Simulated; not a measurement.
In: the effect of functional

Crystal: In.

```
In
1.0
     3.29041    0.00000    0.00000
    -1.64520    2.84957    0.00000
     0.00000    0.00000    5.43469
In
2
Direct
  0.66667 0.33333 0.75000
  0.33333 0.66667 0.25000
```

This isn't the form of In at room conditions, which is tetragonal.

The cell isn't the ideal one: volume scaled by 0.96.

Alike in all runs:

| Quantity | Value |
| --- | --- |
| Program | unnamed code |
| Task | single point |
| Potentials or basis | all-electron LAPW, scalar-relativistic |
| Basis error allowed | 0.001 eV/atom |
| k mesh | 9 × 9 × 5 |
| Occupations | fermi-dirac, width 0.05 eV |
| Spin | no spin polarisation |

```csv
functional,cutoff,pressure (GPa)
LDA,174 eV (chosen from the basis error),?
PBEsol,174 eV (chosen from the basis error),0.3
r2SCAN,173 eV (chosen from the basis error),1.6
```

Task: What does the run with functional LDA give?

Result: Pressure -1.4 GPa.

Wall times with 2 atoms in the input: LDA single point, 8.7 s; PBEsol single point, 14 s; r2SCAN single point, 17 s. They ran on one thread of Intel Xeon at 2.7 GHz. Each time covers all that its run computed. The hosts were shared, so the times are rough. The program was a development build.
